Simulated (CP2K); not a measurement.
## SiNi in CP2K: the effect of functional

Crystal: SiNi.

```
CELL_PARAMETERS angstrom
2.94277 0.00000 0.00000
0.00000 3.28033 0.00000
0.00000 0.00000 4.67745
ATOMIC_POSITIONS crystal
Ni 0.50000 0.50000 0.34250
Ni 0.00000 0.00000 0.65750
Si 0.50000 0.50000 0.84314
Si 0.00000 0.00000 0.15686
```

The cell is a database's computed one.

Alike in all runs:

| Item | Value |
| --- | --- |
| Program | CP2K 2026.2 |
| Task | band structure |
| Potentials or basis | GTH_POTENTIALS Ni GTH-PBE-q18; POTENTIAL_UZH Si GTH-PBE-q4; TZVP-MOLOPT-SR-GTH, TZVP-MOLOPT-PBE-GTH basis |
| Density cutoff | 13606 eV |
| k mesh | 9 × 8 × 6 |
| Occupations | fermi-dirac, width 0.05 eV |
| Spin | collinear spin, ferromagnetic start |
| Starting moments | [1.0, 1.0, 0.0, 0.0] μB |

| functional | pressure (GPa) | largest force (eV/Å) |
| --- | --- | --- |
| LDA | -2.1 | 0.34 |
| PBEsol | 1.5 | 0.15 |
| rev-vdW-DF2 | 5.3 | 0.18 |
| RPBE | ? | ? |
| vdW-DF2 | 16.9 | 0.07 |
| r2SCAN | 0.9 | 0.12 |

Task: What does the run with functional RPBE give?

Result: Pressure 9.4 GPa; largest force 0.10 eV/Å.

Caveats: the potentials were made for another functional, which shifts forces and pressure; the basis of atomic orbitals isn't converged, which shifts pressures, moduli and gaps.

Runs at the PBE level aren't shown here.

Wall-clock times with 4 atoms in the input: LDA band structure, 90 s; rev-vdW-DF2 band structure, 97 s; PBEsol band structure, 1.7 min; RPBE band structure, 1.8 min; vdW-DF2 band structure, 1.9 min; r2SCAN band structure, 3.2 min. They ran on 2 MPI ranks of Arm Neoverse V2. The times give a sense of scale, and aren't a controlled comparison. The hosts were shared with other jobs.
